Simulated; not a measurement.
AgBr (Fm-3m) from a database structure at its r2SCAN geometry, run in a plane-wave code at 4 levels of theory. No magnetic order and no zero-point or thermal motion.

The PBE+SOC input:
```yaml
crystal:
  lattice:
    - [4.0921162106, 0.0, 0.0414619171]
    - [0.0, 4.0919047452, 0.0]
    - [-0.0576709922, 0.0, 5.7835259946]
  atoms:
    - { symbol: Ag, position: [0.7499714259, 0.75, 0.7499778862] }
    - { symbol: Ag, position: [0.2500285741, 0.25, 0.2500221138] }
    - { symbol: Br, position: [0.2499845032, 0.25, 0.7500035515] }
    - { symbol: Br, position: [0.7500154968, 0.75, 0.2499964485] }
kpoints:
  mp_grid: { grid: [6, 6, 4] }
  band_path:
    path:
      - [0.0, 0.0, 0.0]
      - [0.5000257513, 0.4999742487, 0.0001134483]
      - [0.5000257513, 0.4999742487, 0.5001134419]
      - [0.5000257513, 0.0, 0.5001134419]
      - [0.2497264873, 0.0, 1.0000566463]
      - [0.7503250153, 0.0, 0.0001702375]
      - [0.7503250153, 0.2497007655, 0.0001702375]
      - [0.2497264873, 0.2497007655, 1.0000566463]
    npoints: 1
hamiltonian:
  xc: pbe
scf:
  occupations: { method: fermi_dirac, width: 0.02 }
  n_extra_bands: 10
magnetization:
  noncollinear: true
  spin_orbit: true
output:
  forces: true
  stress: true
  eigenvalues: true
```

Main results, then, where recorded, the levels near the gap in eV from the Fermi energy (columns number the bands from 0), one row a point of the path (Γ, X, P, N, S, S₀, R, G):
```
Crystal: 4 atoms, lattice volume = 96.852 Å³
Symmetry: 4 space group operations + 4 with time reversal
Magnetic group: BNS 11.51 (UNI 58)
```
```
Basis set: ecut = 420 eV, 1891 PW (Γ)
Bands: 62, of which v1, the nominal top of the filled ones, is band 52 counted from 1 (51 counted from 0)
k-points: 56 of 144
Free energy (F): -20754.128079 eV
Fermi energy:    8.208105 eV
--- Stress (GPa, compression-positive) ---
        1.175537       0.000000      -0.001108
        0.000000       1.176955       0.000000
       -0.001108       0.000000       1.174410
  P = ⅓ Tr σ = 1.1756 GPa (11.756 kbar)
```
```tsv
band_44	band_45	band_46	band_47	band_48	band_49	band_50	band_51	band_52	band_53	band_54	band_55	band_56	band_57
-2.526	-2.526	-2.426	-2.426	-2.068	-2.068	-2.067	-2.067	0.282	0.282	1.254	1.254	6.704	6.704
-2.526	-2.526	-2.526	-2.526	-2.426	-2.426	-2.426	-2.426	1.254	1.254	1.254	1.254	6.707	6.707
-2.410	-2.410	-2.410	-2.410	-1.827	-1.827	-1.827	-1.827	3.359	3.359	3.359	3.359	6.724	6.724
-0.456	-0.456	-0.456	-0.456	-0.310	-0.310	-0.310	-0.310	3.397	3.397	3.398	3.398	6.059	6.059
-2.252	-2.252	-2.096	-2.096	-1.532	-1.532	-1.100	-1.100	2.083	2.083	2.581	2.581	6.432	6.432
-2.252	-2.252	-2.096	-2.096	-1.533	-1.533	-1.101	-1.101	2.082	2.082	2.580	2.580	6.432	6.432
-2.352	-2.352	-2.020	-2.020	-1.940	-1.940	-1.828	-1.828	2.842	2.842	3.352	3.352	6.284	6.284
-2.352	-2.352	-2.020	-2.020	-1.940	-1.940	-1.828	-1.828	2.842	2.842	3.352	3.352	6.284	6.284
```

PBE+SOC gives an indirect gap of 0.59 eV, from N to Γ; the least direct gap is 2.35 eV at Γ.

Task: In the first input these blocks are replaced (the band path and keys that only write files left aside):
```yaml
hamiltonian:
  xc: r2scan
scf:
  occupations: { method: fixed }
  n_extra_bands: 5
```
(magnetization left out)
What comes out?

Result:
```
Basis set: ecut = 500 eV, 2477 PW (Γ)
Bands: 31, of which v1, the nominal top of the filled ones, is band 26 counted from 1 (25 counted from 0)
k-points: 56 of 144
Free energy (F): -20795.429153 eV
Fermi energy:    7.482512 eV
--- Stress (GPa, compression-positive) ---
       -0.029626       0.000000      -0.001272
        0.000000      -0.028096       0.000000
       -0.001272       0.000000      -0.023223
  P = ⅓ Tr σ = -0.0270 GPa (-0.270 kbar)
```
```tsv
band_22	band_23	band_24	band_25	band_26	band_27	band_28
-2.211	-1.914	-1.912	-1.912	1.291	2.236	7.464
-2.331	-2.331	-2.211	-2.211	2.236	2.236	7.467
-2.228	-2.228	-1.403	-1.403	4.293	4.293	7.885
-0.004	-0.004	0.000	0.000	4.342	4.343	7.127
-1.929	-1.768	-1.156	-0.740	3.027	3.550	7.328
-1.929	-1.768	-1.157	-0.740	3.027	3.550	7.329
-1.832	-1.830	-1.505	-1.404	3.767	4.286	7.361
-1.832	-1.830	-1.505	-1.404	3.767	4.286	7.361
```
The r2SCAN gap is indirect, 1.29 eV (N to Γ), below the direct gap of 3.20 eV at Γ. The mean stress is close to zero (-0.03 GPa).

Task: In the first input these blocks are replaced (the band path and keys that only write files left aside):
```yaml
kpoints:
  mp_grid: { grid: [4, 4, 4] }
hamiltonian:
  xc: r2scanh
scf:
  occupations: { method: fixed }
  n_extra_bands: 5
```
(magnetization left out)
What comes out?

Result:
```
Basis set: ecut = 500 eV, 2477 PW (Γ)
Bands: 31, of which v1, the nominal top of the filled ones, is band 26 counted from 1 (25 counted from 0)
k-points: 30 of 64
hybrid outer 1: dexx = +1.070e-3 eV, tail = 1.44e-6 eV
hybrid outer 2: dexx = +7.281e-9 eV, tail = 1.82e-9 eV, Δε = 6.90e-4 eV, ΔF = 1.74e-4 eV/Å
Free energy (F): -20794.674683 eV
Fermi energy:    7.010520 eV
--- Stress (GPa, compression-positive) ---
        0.183850       0.000000       0.000413
        0.000000       0.185516       0.000000
        0.000413       0.000000       0.018853
  P = ⅓ Tr σ = 0.1294 GPa (1.294 kbar)
```
```tsv
band_22	band_23	band_24	band_25	band_26	band_27	band_28
-2.454	-1.849	-1.848	-1.848	2.011	3.018	8.181
-2.568	-2.568	-2.454	-2.454	3.017	3.017	8.183
-2.392	-2.392	-1.468	-1.468	5.110	5.110	8.687
-0.006	-0.006	0.000	0.000	5.037	5.037	8.066
-2.083	-1.777	-1.211	-0.739	3.771	4.347	8.087
-2.083	-1.777	-1.211	-0.739	3.771	4.347	8.087
-1.879	-1.875	-1.583	-1.468	4.541	5.102	8.152
-1.879	-1.875	-1.583	-1.468	4.541	5.102	8.152
```
r2SCANh gives an indirect gap of 2.01 eV, from N to Γ; the least direct gap is 3.86 eV at Γ. The mean stress, +0.1 GPa, is small, and the program warns that its thresholds are loose for a hybrid's stress.

Task: Another run on the same cell gave
```
Basis set: ecut = 420 eV, 1891 PW (Γ)
Bands: 31, of which v1, the nominal top of the filled ones, is band 26 counted from 1 (25 counted from 0)
k-points: 30 of 64
hybrid outer 1: dexx = +2.149e-2 eV, tail = 4.69e-5 eV
hybrid outer 2: dexx = +5.957e-7 eV, tail = 3.42e-8 eV, Δε = 1.39e-3 eV, ΔF = 9.12e-4 eV/Å
Free energy (F): -20759.470940 eV
Fermi energy:    6.906311 eV
--- Stress (GPa, compression-positive) ---
        1.048133       0.000000       0.000512
        0.000000       1.049767       0.000000
        0.000512       0.000000       0.874996
  P = ⅓ Tr σ = 0.9910 GPa (9.910 kbar)
```
```tsv
band_22	band_23	band_24	band_25	band_26	band_27	band_28
-2.686	-1.746	-1.745	-1.745	2.029	3.081	8.287
-2.685	-2.685	-2.681	-2.681	3.081	3.081	8.289
-2.568	-2.568	-1.562	-1.562	5.221	5.221	8.647
-0.007	-0.007	0.000	0.000	5.035	5.036	8.228
-2.194	-1.746	-1.266	-0.725	3.812	4.424	8.172
-2.194	-1.746	-1.266	-0.726	3.812	4.423	8.172
-1.883	-1.881	-1.707	-1.563	4.617	5.213	8.148
-1.883	-1.881	-1.707	-1.563	4.617	5.213	8.148
```
Which level of theory and mesh gave it?

Result: It is HSE06, judged by the exchange loop and the size of the gap (a near hybrid could fit too), on 4×4×4; the blocks that differ from the first input, but for the band path:
```yaml
kpoints:
  mp_grid: { grid: [4, 4, 4] }
hamiltonian:
  xc: hse06
scf:
  occupations: { method: fixed }
  n_extra_bands: 5
```
(magnetization left out)
The HSE06 gap is indirect, 2.03 eV (N to Γ), below the direct gap of 3.77 eV at Γ. The mean pressure is +1.0 GPa (compression positive), so HSE06 would enlarge the cell's volume. The stress of a hybrid is loosely converged here.

Small level splittings and stresses of the hybrids carry the error of their coarser meshes.

Totals of different functionals, or with and without spin-orbit coupling, can't be compared.

Only the levels marked +SOC include spin-orbit coupling.

The meshes of the hybrids are coarse, so their gaps aren't converged to the digits shown.

Timing: 7 timed runs behind this (inputs of 4 atoms) took 19 s to 8.1 min of wall time each (median 74 s), on 2 threads of Arm Neoverse N1. Of these: PBE band structure, 19 s; r2SCAN single point, 24 s; PBE relaxation, 51 s; r2SCAN relaxation, 74 s; HSE06 single point, 4.2 min; r2SCANh single point, 8.1 min. Launch command: `dft run input.yaml --threads 2 --pin off --max-ram 2211MiB --backend cpu --events-out ev --progress --plain --runs-dir out`. Each time covers all that its run computed. The hosts were shared, and the program was a development build.
